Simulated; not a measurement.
## Cu: the effect of functional

Crystal: Cu.

```
Cu
1.0
     2.55088    0.00000    0.00000
    -1.27544    2.20913    0.00000
     0.00000    0.00000    4.13981
Cu
2
Direct
  0.66667 0.33333 0.75000
  0.33333 0.66667 0.25000
```

This isn't the form of Cu at room conditions, which is fcc.

The cell isn't the ideal one: volume scaled by 1.02.

Alike in all runs:

| Property | Result |
| --- | --- |
| Program | unnamed code |
| Task | single point |
| Potentials or basis | all-electron LAPW, scalar-relativistic |
| Cutoff | 299 eV (chosen from the basis error) |
| Basis error allowed | 0.001 eV/atom |
| k mesh | 12 × 12 × 7 |
| Occupations | fermi-dirac, width 0.05 eV |
| Spin | no spin polarisation |

```csv
functional,pressure (GPa)
LDA,-10.6
PBEsol,?
r2SCAN,-2.8
```

What does the run with functional PBEsol give?

Pressure -4.4 GPa.

Runs at the PBE level aren't shown here.

Wall times with 2 atoms in the input: PBEsol single point, 10 s; LDA single point, 11 s; r2SCAN single point, 12 s. They ran on one thread of AMD EPYC 7R43 (Zen 3). Each time covers all that its run computed. The hosts were shared with other jobs. The program was a development build.
